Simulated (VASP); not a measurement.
# HfSi2 (Cmcm) in VASP: further runs

One crystal, HfSi2, is run at these levels: BLYP+D3(BJ), BLYP+D4, PBE; tasks: relaxation of cell and atoms, single point.

Everything below comes from runs of VASP 6.6.1. Logs are shortened: lines on timing, memory, paths and dates and some standing lists are left out, and cuts for length are marked.

**1. Starting point**

It takes space group Cmcm (No. 63, orthorhombic). The conventional cell has a = 3.672 Å, b = 14.570 Å, c = 3.641 Å, α = 90.00°, β = 90.00°, γ = 90.00°. Hf (site symmetry m2m) is surrounded by 10 Si at 2.67 to 3.02 Å. Si (site symmetry m2m) has 4 Si at 2.59 Å and 4 Hf at 2.78 to 2.79 Å as nearest neighbours. Si (site symmetry m2m) has 2 Si at 2.50 Å and 4 Hf at 2.67 Å as nearest neighbours.

**2. Relaxation of cell and atoms, BLYP+D3(BJ)**

INCAR

```
PREC = Accurate
ENCUT = 600
EDIFF = 1E-6
ISMEAR = -1
SIGMA = 0.05
LREAL = F
LASPH = T
NELM = 100
ALGO = Normal
ISIF = 3
LWAVE = F
LCHARG = F
GGA = B5
ALDAX = 1.0
AGGAX = 1.0
AGGAC = 1.0
ALDAC = 0.0
IVDW = 12
VDW_S6 = 1.0
VDW_S8 = 2.6996
VDW_A1 = 0.4298
VDW_A2 = 4.2359
IBRION = 2
NSW = 60
EDIFFG = -0.02
```

KPOINTS

```
regular mesh
0
Gamma
  8 8 7
```

POSCAR

```
HfSi2
1.0
    1.8360000000     -7.2850000000      0.0000000000
    1.8360000000      7.2850000000      0.0000000000
    0.0000000000      0.0000000000      3.6410000000
Hf Si
2 4
Direct
    0.1060000000      0.8940000000      0.2500000000
    0.8940000000      0.1060000000      0.7500000000
    0.7500000000      0.2500000000      0.2500000000
    0.2500000000      0.7500000000      0.7500000000
    0.4410000000      0.5590000000      0.2500000000
    0.5590000000      0.4410000000      0.7500000000
```

Potentials or basis: VASP PAW PBE potentials, release 64 (Hf_pv, Si).

Run with:

```bash
$ cat potpaw_PBE.64/Hf_pv/POTCAR potpaw_PBE.64/Si/POTCAR > POTCAR
$ mpirun -np 1 vasp_std > vasp.out
```

OUTCAR:

```text
PREC = Accurate
   ENCUT = 600
   EDIFF = 1E-6
   ISMEAR = -1
   LREAL = F
   LASPH = T
   NELM = 100
   ISIF = 3
   GGA = B5
   IVDW = 12
   IBRION = 2
   NSW = 60
   EDIFFG = -0.02
 IVDW          = 12

 ion  position               nearest neighbor table
   1  0.106  0.894  0.250-   6 2.67   6 2.67   6 2.67   6 2.67   4 2.78   4 2.78   3 2.79   3 2.79
                             5 3.02   5 3.02   2 3.59   2 3.59
   2  0.894  0.106  0.750-   5 2.67   5 2.67   5 2.67   5 2.67   3 2.78   3 2.78   4 2.79   4 2.79
                             6 3.02   6 3.02   1 3.59   1 3.59
   3  0.750  0.250  0.250-   4 2.59   4 2.59   4 2.59   4 2.59   2 2.78   2 2.78   1 2.79   1 2.79

   4  0.250  0.750  0.750-   3 2.59   3 2.59   3 2.59   3 2.59   1 2.78   1 2.78   2 2.79   2 2.79

   5  0.441  0.559  0.250-   6 2.50   6 2.50   2 2.67   2 2.67   2 2.67   2 2.67   1 3.02   1 3.02

   6  0.559  0.441  0.750-   5 2.50   5 2.50   1 2.67   1 2.67   1 2.67   1 2.67   2 3.02   2 3.02

  LATTYP: Found a base centered orthorhombic cell.
 ALAT       =     3.6720000000
 B/A-ratio  =     3.9678649237
 C/A-ratio  =     0.9915577342

  Lattice vectors:

 A1 = (   1.8360000000,  -7.2850000000,   0.0000000000)
 A2 = (   1.8360000000,   7.2850000000,   0.0000000000)
 A3 = (   0.0000000000,   0.0000000000,   3.6410000000)

Analysis of symmetry for initial positions (statically):
=====================================================================
 Subroutine PRICEL returns:
 Original cell was already a primitive cell.

 Routine SETGRP: Setting up the symmetry group for a
 base centered orthorhombic supercell.

 Subroutine GETGRP returns: Found  8 space group operations
 (whereof  4 operations were pure point group operations)
 out of a pool of  8 trial point group operations.

The static configuration has the point symmetry C_2h.
 The point group associated with its full space group is D_2h.

Analysis of symmetry for dynamics (positions and initial velocities):
=====================================================================
 Subroutine PRICEL returns:
 Original cell was already a primitive cell.

 Routine SETGRP: Setting up the symmetry group for a
 base centered orthorhombic supercell.

 Subroutine GETGRP returns: Found  8 space group operations
 (whereof  4 operations were pure point group operations)
 out of a pool of  8 trial point group operations.

The dynamic configuration has the point symmetry C_2h.
 The point group associated with its full space group is D_2h.

 Subroutine INISYM returns: Found  8 space group operations
 (whereof  4 operations are pure point group operations),
 and found     1 'primitive' translations

----------------------------------------------------------------------------------------

                                     Primitive cell

  volume of cell :      97.3986

  direct lattice vectors                    reciprocal lattice vectors
     1.836000000 -7.285000000  0.000000000     0.272331155 -0.068634180  0.000000000
     1.836000000  7.285000000  0.000000000     0.272331155  0.068634180  0.000000000
     0.000000000  0.000000000  3.641000000     0.000000000  0.000000000  0.274649821

  length of vectors
     7.512797149  7.512797149  3.641000000     0.280846770  0.280846770  0.274649821

  position of ions in fractional coordinates (direct lattice)
     0.106000000  0.894000000  0.250000000
     0.894000000  0.106000000  0.750000000
     0.750000000  0.250000000  0.250000000
     0.250000000  0.750000000  0.750000000
     0.441000000  0.559000000  0.250000000
     0.559000000  0.441000000  0.750000000

  ion indices of the primitive-cell ions
   primitive index   ion index
                 1           1
                 2           2
                 3           3
                 4           4
                 5           5
                 6           6

----------------------------------------------------------------------------------------

 KPOINTS: regular mesh

Automatic generation of k-mesh.
 Grid dimensions read from file:
 generate k-points for:    8    8    7

 Generating k-lattice:

  Cartesian coordinates                     Fractional coordinates (reciprocal lattice)
     0.034041394 -0.008579272  0.000000000     0.125000000  0.000000000  0.000000000
     0.034041394  0.008579272  0.000000000     0.000000000  0.125000000  0.000000000
     0.000000000  0.000000000  0.039235689     0.000000000  0.000000000  0.142857143

  Length of vectors
     0.035105846  0.035105846  0.039235689

  Shift w.r.t. Gamma in fractional coordinates (k-lattice)
     0.000000000  0.000000000  0.000000000

 Subroutine IBZKPT returns following result:
 ===========================================

 Found     84 irreducible k-points:

 Following reciprocal coordinates:
            Coordinates               Weight
  0.000000  0.000000  0.000000      1.000000
  0.125000  0.000000  0.000000      4.000000
  0.250000  0.000000  0.000000      4.000000
[... 27 lines left out ...]
   EDIFFG = -.2E-01   stopping-criterion for IOM
   NSW    =     60    number of steps for IOM
   IBRION =      2    ionic relax: 0-MD 1-quasi-New 2-CG
   NFREE  =      1    steps in history (QN), initial steepest desc. (CG)
   ISIF   =      3    stress and relaxation
   ISYM   =      2    0-nonsym 1-usesym 2-fastsym
   POTIM  = 0.5000    time-step for ionic-motion
   TEBEG  =    0.0;   TEEND  =   0.0 temperature during run
   PSTRESS=    0.0 pullay stress
   NELECT =      36.0000    total number of electrons
   NUPDOWN=      -1.0000    fix difference up-down
   EMIN   =  10.00;   EMAX   =-10.00  energy-range for DOS
   EFERMI =   0.00;   METHOD = LEGACY
   ISMEAR =    -1;   SIGMA  =   0.05  broadening in eV -4-tet -1-fermi 0-gaus
   EFERMI_NEDOS =   21; number of points for ismear=-14 and -15
   IALGO  =     38    algorithm
   IMIX   =      4    mixing-type and parameters
     AMIX     =   0.40;   BMIX     =  1.00
     AMIX_MAG =   1.60;   BMIX_MAG =  1.00
  volume/ion in A,a.u.               =      16.23       109.55
  Fermi-wavevector in a.u.,A,eV,Ry     =   1.174874  2.220190 18.780521  1.380329
  Thomas-Fermi vector in A             =   2.311264
   LORBIT       =      0    0 simple, 1 ext, 2 COOP (PROOUT), +10 PAW based schemes
   GGA     = B5    functional components
   LHFCALC =     F    Hartree Fock is set to
   AEXX    =    0.0000 exact exchange contribution
   IVDW    =    12    specifies the selected vdW correction
   LEPSILON=     F    determine dielectric tensor
   LRPA    =     F    only Hartree local field effects (RPA)
 conjugate gradient relaxation of ions
 non-spin polarized calculation
  energy-cutoff  :      600.00
  volume of cell :       97.40
 maximum number of plane-waves:      3285
   NGX = 29   NGY = 29   NGZ = 15

--------------------------------------- Ionic step        1  -------------------------------------------

 number of electron      35.9999998 magnetization

 Free energy of the ion-electron system (eV)
  ---------------------------------------------------
  ext. energy  EPLUGINS =         0.00000000
  ---------------------------------------------------
  free energy    TOTEN  =       -37.86177788 eV

  energy without entropy =      -37.84903760  energy(sigma->0) =      -37.85540774

------------------------ aborting loop because EDIFF is reached ----------------------------------------

 Edisp (eV)   -6.45409

 E8    (eV) :    -4.8634

  FORCE on cell =-STRESS in cart. coord.  units (eV):
  Direction    XX          YY          ZZ          XY          YZ          ZX
  --------------------------------------------------------------------------------------
  -------------------------------------------------------------------------------------
  Total      -1.18306    -1.97463    -1.81829     0.00000     0.00000     0.00000
  in kB     -19.46097   -32.48204   -29.91027     0.00000     0.00000     0.00000
  external pressure =      -27.28 kB  Pullay stress =        0.00 kB
[... 109 lines left out ...]
  FREE ENERGIE OF THE ION-ELECTRON SYSTEM (eV)
  ---------------------------------------------------
  free  energy   TOTEN  =       -44.3628823165 eV

  energy  without entropy=      -44.3507882694  energy(sigma->0) =      -44.35683529

[... ionic steps 4 to 7 ...]

--------------------------------------- Ionic step        8  -------------------------------------------

 number of electron      35.9999998 magnetization

------------------------ aborting loop because EDIFF is reached ----------------------------------------

 Edisp (eV)   -6.58886

 E8    (eV) :    -4.9654
[... 77 lines left out ...]
  energy  without entropy=      -44.3790574509  energy(sigma->0) =      -44.38560252

--------------------------------------- Ionic step       10  -------------------------------------------

 number of electron      35.9999998 magnetization

 Free energy of the ion-electron system (eV)
  ---------------------------------------------------
  ext. energy  EPLUGINS =         0.00000000
  ---------------------------------------------------
  free energy    TOTEN  =       -37.81799068 eV

  energy without entropy =      -37.80494270  energy(sigma->0) =      -37.81146669

 E-fermi :   9.0730     XC(G=0): -10.8320

 val. band max:        9.0713830783   @ k =   0.5000   0.3750   0.2857
 cond. band min:       9.0757549147   @ k =  -0.2500   0.2500   0.0000
 fundamental gap:      0.0043718364
 Fermi energy:         9.0730040506

 k-point     1 :       0.0000    0.0000    0.0000
  band No.  band energies     occupation
      1     -21.6551      2.00000
      2     -21.5509      2.00000
      3     -21.5357      2.00000
      4     -21.5356      2.00000
      5     -21.4936      2.00000
      6     -21.4660      2.00000
[... 574 lines left out ...]
      6     -21.4861      2.00000
[... 14 lines left out ...]
     21      10.9559      0.00000
     22      11.3010      0.00000

 [... further k-points ...]

------------------------ aborting loop because EDIFF is reached ----------------------------------------

 Edisp (eV)   -6.57452

 E8    (eV) :    -4.9546

  FORCE on cell =-STRESS in cart. coord.  units (eV):
  Direction    XX          YY          ZZ          XY          YZ          ZX
  --------------------------------------------------------------------------------------
  -------------------------------------------------------------------------------------
  Total       0.00390     0.02576    -0.00445     0.00000     0.00000     0.00000
  in kB       0.06532     0.43153    -0.07459     0.00000     0.00000     0.00000
  external pressure =        0.14 kB  Pullay stress =        0.00 kB
[... 21 lines left out ...]
  FREE ENERGIE OF THE ION-ELECTRON SYSTEM (eV)
  ---------------------------------------------------
  free  energy   TOTEN  =       -44.3925057140 eV

  energy  without entropy=      -44.3794577348  energy(sigma->0) =      -44.38598172

 reached required accuracy - stopping structural energy minimisation
```

It took 16 min on 1 thread of Intel Xeon 6975P-C (Granite Rapids), shared host; peak memory 0.47 GiB.

Results:

```
Free energy                            : -44.3925 eV
Relaxed volume                         : 15.94 Å³/atom
Relaxed cell                           : a = 7.499 Å, b = 7.499 Å, c = 3.616 Å, α = 90.00°, β = 90.00°, γ = 151.94°
Space group after relaxing (to 0.05 Å) : Cmcm (No. 63)
Energy gained by relaxing              : 12.8 meV/atom
Ionic steps                            : 10
Pressure after relaxing                : 0.0 GPa
Largest force after relaxing           : 0.009 eV/Å
Band gap on the k mesh                 : none (metal or under the smearing width)
Dispersion energy per atom             : -1.096 eV
```

Forces in eV/Å, atoms in the order of the input:
```
Hf   0.000  0.009  0.000
Hf   0.000 -0.009  0.000
Si   0.000 -0.007  0.000
Si   0.000  0.007  0.000
Si   0.000 -0.007  0.000
Si   0.000  0.007  0.000
```

Step by step:
| step | energy change (eV) | largest force (eV/Å) | pressure (GPa) | volume (Å³) |
| --- | --- | --- | --- | --- |
| 1 | 0.0000 | 0.7352 | -2.73 | 97.40 |
| 2 | -0.0417 | 0.3691 | 2.88 | 93.55 |
| 3 | -0.0470 | 0.4755 | 1.40 | 94.49 |
| 4 | -0.0701 | 0.1145 | 0.48 | 95.12 |
| 5 | -0.0713 | 0.0196 | 0.25 | 95.31 |
| 6 | -0.0750 | 0.0860 | -0.25 | 95.71 |
| 7 | -0.0751 | 0.1034 | -0.38 | 95.82 |
| 8 | -0.0762 | 0.0418 | 0.28 | 95.44 |
| 9 | -0.0763 | 0.0512 | 0.18 | 95.50 |
| 10 | -0.0766 | 0.0093 | 0.01 | 95.65 |

Final structure:
```
CELL_PARAMETERS angstrom
1.81809 -7.27508 0.00000
1.81809 7.27508 0.00000
0.00000 0.00000 3.61569
ATOMIC_POSITIONS crystal
Hf 0.10650 0.89350 0.25000
Hf 0.89350 0.10650 0.75000
Si 0.74966 0.25034 0.25000
Si 0.25034 0.74966 0.75000
Si 0.44638 0.55362 0.25000
Si 0.55362 0.44638 0.75000
```

Levels at points of the mesh, in eV from the Fermi level:
```csv
k point,band 16,band 17,band 18,band 19,band 20,band 21
"(0.00, 0.00, 0.00)",-2.50,-2.49,0.03,1.38,1.39,1.60
"(0.50, 0.00, 0.00)",-1.59,-0.89,-0.52,-0.43,0.82,1.05
"(0.50, 0.50, 0.00)",-2.05,-1.62,0.45,1.28,1.35,1.67
```

Caveat: the PAW data sets were made with another functional, which shifts forces and pressure a little; pairwise dispersion overbinds metals, which lowers pressure and volume. The run has no spin-orbit coupling, so splittings on Hf are missing.

**3. Relaxation of cell and atoms, BLYP+D4**

Edit INCAR of step 2 so:

```diff
@@ -17,9 +17,9 @@
 ALDAC = 0.0
-IVDW = 12
+IVDW = 13
 VDW_S6 = 1.0
-VDW_S8 = 2.6996
-VDW_A1 = 0.4298
-VDW_A2 = 4.2359
+VDW_S8 = 2.34076671
+VDW_A1 = 0.44488865
+VDW_A2 = 4.0933009
 IBRION = 2
-NSW = 60
-EDIFFG = -0.02
+NSW = 40
+EDIFFG = -0.01
```

KPOINTS is that of step 2.

POSCAR is that of step 2.

Potentials or basis: VASP PAW PBE potentials, release 64 (Hf_pv, Si).

Run with:

```bash
$ cat potpaw_PBE.64/Hf_pv/POTCAR potpaw_PBE.64/Si/POTCAR > POTCAR
$ mpirun -np 1 vasp_std > vasp.out
```

Run time: 20 min. Hardware: 1 thread of Intel Xeon 6975P-C (Granite Rapids), shared host; peak memory 0.45 GiB.

It converged, with:

```
Free energy                            : -41.9885 eV
Relaxed volume                         : 16.47 Å³/atom
Relaxed cell                           : a = 7.607 Å, b = 7.607 Å, c = 3.648 Å, α = 90.00°, β = 90.00°, γ = 152.09°
Space group after relaxing (to 0.05 Å) : Cmcm (No. 63)
Energy gained by relaxing              : 11.7 meV/atom
Ionic steps                            : 11
Pressure after relaxing                : 0.0 GPa
Largest force after relaxing           : 0.006 eV/Å
Band gap on the k mesh                 : none (metal or under the smearing width)
Dispersion energy per atom             : -0.666 eV
```

Forces in eV/Å, atoms in the order of the input:
```
Hf   0.000  0.003  0.000
Hf   0.000 -0.003  0.000
Si   0.000 -0.006  0.000
Si   0.000  0.006  0.000
Si   0.000 -0.004  0.000
Si   0.000  0.004  0.000
```

The path:
| step | energy change (eV) | largest force (eV/Å) | pressure (GPa) | volume (Å³) |
| --- | --- | --- | --- | --- |
| 1 | 0.0000 | 0.7266 | 1.45 | 97.40 |
| 2 | -0.0407 | 0.4037 | -1.30 | 99.48 |
| 3 | -0.0415 | 0.3534 | -1.70 | 99.80 |
| 4 | -0.0643 | 0.0332 | 0.21 | 98.52 |
| 5 | -0.0643 | 0.0196 | 0.14 | 98.56 |
| 6 | -0.0690 | 0.0681 | 0.13 | 98.62 |
| 7 | -0.0694 | 0.0873 | 0.13 | 98.65 |
| 8 | -0.0700 | 0.0282 | -0.12 | 98.87 |
| 9 | -0.0700 | 0.0201 | -0.14 | 98.90 |
| 10 | -0.0701 | 0.0170 | 0.11 | 98.73 |
| 11 | -0.0701 | 0.0062 | 0.02 | 98.79 |

Final structure:
```
Hf Si
1.0
     1.83426   -7.38218    0.00000
     1.83426    7.38218    0.00000
     0.00000    0.00000    3.64795
Hf Si
2 4
Direct
  0.10703 0.89297 0.25000
  0.89297 0.10703 0.75000
  0.74962 0.25038 0.25000
  0.25038 0.74962 0.75000
  0.44685 0.55315 0.25000
  0.55315 0.44685 0.75000
```

Levels at points of the mesh, in eV from the Fermi level:
| k point | band 16 | band 17 | band 18 | band 19 | band 20 | band 21 |
| --- | --- | --- | --- | --- | --- | --- |
| (0.00, 0.00, 0.00) | -2.47 | -2.38 | -0.06 | 1.39 | 1.40 | 1.52 |
| (0.50, 0.00, 0.00) | -1.51 | -0.85 | -0.50 | -0.39 | 0.73 | 0.99 |
| (0.50, 0.50, 0.00) | -2.02 | -1.61 | 0.36 | 1.29 | 1.30 | 1.67 |

Caveat: the PAW data sets were made with another functional, which shifts forces and pressure a little; pairwise dispersion overbinds metals, which lowers pressure and volume. Zero-point motion and thermal expansion aren't in these numbers.

**4. Single point, PBE**

INCAR

```
PREC = Accurate
ENCUT = 520
EDIFF = 1E-6
ISMEAR = 0
SIGMA = 0.015
LREAL = False
LASPH = True
NELM = 100
ALGO = Normal
ISIF = 2
LWAVE = False
LCHARG = False
GGA = PE
NBANDS = 27
```

KPOINTS is that of step 3.

POSCAR is that of step 3.

Run with:

```bash
$ cat potpaw_PBE.64/Hf_pv/POTCAR potpaw_PBE.64/Si/POTCAR > POTCAR
$ mpirun -np 1 vasp_std > vasp.out
```

Run time: 3.8 min. Hardware: 1 thread of Intel Xeon Platinum 8259CL at 2.50GHz (Skylake/Cascade Lake), shared host; peak memory 0.4 GiB.

Results (log left out):

| Item | Value |
| --- | --- |
| Free energy | -44.8683 eV |
| Pressure | 1.2 GPa |
| Largest force | 0.659 eV/Å |
| Band gap on the k mesh | none (metal or under the smearing width) |

Forces in eV/Å, atoms in the order of the input:
```
Hf   0.000  0.154  0.000
Hf   0.000 -0.154  0.000
Si   0.000  0.052  0.000
Si   0.000 -0.052  0.000
Si   0.000 -0.659  0.000
Si   0.000  0.659  0.000
```

Stress tensor (GPa, compression positive):
```
 2.29  0.00  0.00
 0.00 -0.32  0.00
 0.00  0.00  1.65
```

Levels at points of the mesh, in eV from the Fermi level:
| k point | band 16 | band 17 | band 18 | band 19 | band 20 | band 21 |
| --- | --- | --- | --- | --- | --- | --- |
| (0.00, 0.00, 0.00) | -2.25 | -2.23 | 0.16 | 1.08 | 1.35 | 1.66 |
| (0.50, 0.00, 0.00) | -1.69 | -0.88 | -0.50 | -0.42 | 0.82 | 1.22 |
| (0.50, 0.50, 0.00) | -1.93 | -1.61 | 0.47 | 1.23 | 1.37 | 1.53 |

Spin-orbit coupling is left out, which matters for the levels of Hf.

**5. For comparison**

An earlier run on the cell as given: functional PBE; potentials or basis VASP PAW PBE potentials, release 64 (Hf_pv, Si); cutoff 520 eV; k mesh 8 × 8 × 7; occupations fermi-dirac, width 0.05 eV; no spin polarisation.

* Pressure: 1.2 GPa
* Largest force: 0.672 eV/Å
* Band gap on the k mesh: none (metal or under the smearing width)

**6. The runs side by side**

| task | level | cell | cutoff (eV) | smearing | gap on the mesh (eV) | pressure (GPa) | relaxed volume (Å³/atom) | largest force (eV/Å) |
| --- | --- | --- | --- | --- | --- | --- | --- | --- |
| relaxation of cell and atoms | BLYP+D3(BJ) | relaxed | 600 | fermi-dirac 0.05 eV | none | 0.0 | 15.94 | 0.01 |
| relaxation of cell and atoms | BLYP+D4 | relaxed | 600 | fermi-dirac 0.05 eV | none | 0.0 | 16.47 | 0.01 |
| single point | PBE | as given | 520 | gaussian 0.015 eV | none | 1.2 | - | 0.66 |
| single point | PBE | as given | 520 | fermi-dirac 0.05 eV | none | 1.2 | - | 0.67 |

Alike in all rows: potentials or basis VASP PAW PBE potentials, release 64 (Hf_pv, Si); no spin polarisation; k mesh 8 × 8 × 7.

Caveats: the PAW data sets were made with another functional, which shifts forces and pressure a little (some runs); pairwise dispersion overbinds metals, which lowers pressure and volume (some runs).

Total energies depend on the potentials used, so only differences within one code and one set of settings carry meaning.
